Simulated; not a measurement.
# TiO2 with Sc replacing Ti: Gradients around a point defect

Defect: Sc replacing Ti, cell charge -1, 36 atoms; a supercell of TiO2 (rutile type, P4_2/mnm) built from a COD entry, with all atoms left at the host's positions.

Space group Pmmm (No. 47); a = 6.4944, b = 6.4944, c = 8.8722 Å.

```
site  Wyckoff  site symmetry       x       y       z
  Sc       1a            mmm  0.0000  0.0000  0.0000
 Ti2       2q            mm2  0.0000  0.0000  0.3333
 Ti4       1f            mmm  0.5000  0.5000  0.0000
 Ti5       2t            mm2  0.5000  0.5000  0.3333
 Ti7       2s            mm2  0.5000  0.0000  0.1667
 Ti8       1d            mmm  0.5000  0.0000  0.5000
Ti10       2r            mm2  0.0000  0.5000  0.1667
Ti11       1g            mmm  0.0000  0.5000  0.5000
 O13       2i            2mm  0.3050  0.0000  0.0000
 O14       4w            .m.  0.3050  0.0000  0.3333
 O16       2k            2mm  0.8050  0.5000  0.0000
 O17       4x            .m.  0.8050  0.5000  0.3333
 O19       4v            m..  0.5000  0.3050  0.1667
 O20       2p            m2m  0.5000  0.3050  0.5000
 O22       4u            m..  0.0000  0.8050  0.1667
 O23       2n            m2m  0.0000  0.8050  0.5000
```

One atom of each set is listed.

Level of theory: DFT, PBE, plane waves and PAW, scalar-relativistic, 420 eV cutoff, Γ-centred 3×3×2 k-points, Fermi–Dirac smearing 0.01 eV, cell charge -1.

C_Q = eQV_zz/h, which is 24.18 MHz for Q = 1 b and V_zz = 10²¹ V/m²; η = (V_xx − V_yy)/V_zz.

Moments used: Q(45Sc) = -220.0 mb; Q(17O) = -25.58 mb; Q(47Ti) = 302.0 mb.

The last gradient column comes from a run on the pure host: its own cell of 6 atoms at the same lattice, PBE, 7×7×11 k-points, atoms as given. Small differences can come from the two k-meshes. Its pressure is 5 GPa.

Question: List the sites by distance from the defect with their parameters.

Answer: The run is not spin-polarised.

```json
{"site": "Sc", "atoms alike": "1", "distance (Å)": "0.00", "to the next image (Å)": "6.49", "V_zz (10²¹ V/m²)": "-2.11", "η": "0.39", "C_Q (MHz)": "11.2", "V_zz (η) in the pure host": "Ti -2.27 (0.29)"}
{"site": "O22", "atoms alike": "4", "distance (Å)": "1.95", "to the next image (Å)": "5.43", "V_zz (10²¹ V/m²)": "2.55", "η": "0.05", "C_Q (MHz)": "-1.57", "V_zz (η) in the pure host": "2.37 (0.95)"}
{"site": "O13", "atoms alike": "2", "distance (Å)": "1.98", "to the next image (Å)": "4.51", "V_zz (10²¹ V/m²)": "-1.21", "η": "0.72", "C_Q (MHz)": "0.750", "V_zz (η) in the pure host": "2.37 (0.95)"}
{"site": "Ti2", "atoms alike": "2", "distance (Å)": "2.96", "to the next image (Å)": "5.91", "V_zz (10²¹ V/m²)": "-2.87", "η": "0.56", "C_Q (MHz)": "-20.9", "V_zz (η) in the pure host": "-2.27 (0.29)"}
{"site": "O16", "atoms alike": "2", "distance (Å)": "3.49", "to the next image (Å)": "3.49", "V_zz (10²¹ V/m²)": "-2.72", "η": "0.91", "C_Q (MHz)": "1.68", "V_zz (η) in the pure host": "2.37 (0.95)"}
{"site": "O14", "atoms alike": "4", "distance (Å)": "3.56", "to the next image (Å)": "5.40", "V_zz (10²¹ V/m²)": "2.22", "η": "0.87", "C_Q (MHz)": "-1.37", "V_zz (η) in the pure host": "2.37 (0.95)"}
{"site": "Ti8", "atoms alike": "1", "distance (Å)": "5.50", "to the next image (Å)": "5.50", "V_zz (10²¹ V/m²)": "-2.57", "η": "0.44", "C_Q (MHz)": "-18.8", "V_zz (η) in the pure host": "-2.27 (0.29)"}
{"site": "O20", "atoms alike": "2", "distance (Å)": "5.84", "to the next image (Å)": "5.84", "V_zz (10²¹ V/m²)": "2.44", "η": "0.99", "C_Q (MHz)": "-1.51", "V_zz (η) in the pure host": "2.37 (0.95)"}
```

The nearest sites are listed, then the nearest (where missing) and the farthest of each element: 8 of 16 sites, with |V_zz| up to 2.81 on the others.

Against the pure host, among the host's own atoms, the gradient tensor moves most on O13 at 1.98 Å, by 2.20 along its most changed direction (V_zz from 2.37 to -1.21, now along another axis); on O20, the farthest listed (5.84 Å), it moves by 0.12. On O13 and O16 the largest value lies along another axis than in the host, so the two V_zz can't be compared directly.

The impurity has 6 O at 1.95–1.98 Å.

The defect repeats with the cell of 36 atoms, so it feels its images. O16, Ti8 and O20 lie about as near to a second image as to the first, so V_zz and η there (zeros too) aren't those beside a lone defect. A uniform background compensates the cell's charge. The cell keeps the host's lattice, and with the defect in it the PBE pressure is 7 GPa (in a charged cell this depends on the convention for the mean potential). The neighbours have not yet relaxed around the defect (largest force 2.9 eV/Å), and relaxing can change the values around it severalfold. Where η is near 1 the sign of V_zz means little.

The run took 71 s of wall time (71 s of CPU time) and 1 GiB at its peak, on 1 thread of Arm Neoverse V1 (aarch64; 8 cores open to the job, memory cap 3.0 GiB, no GPU), a shared host with a load of 0.5 a core.
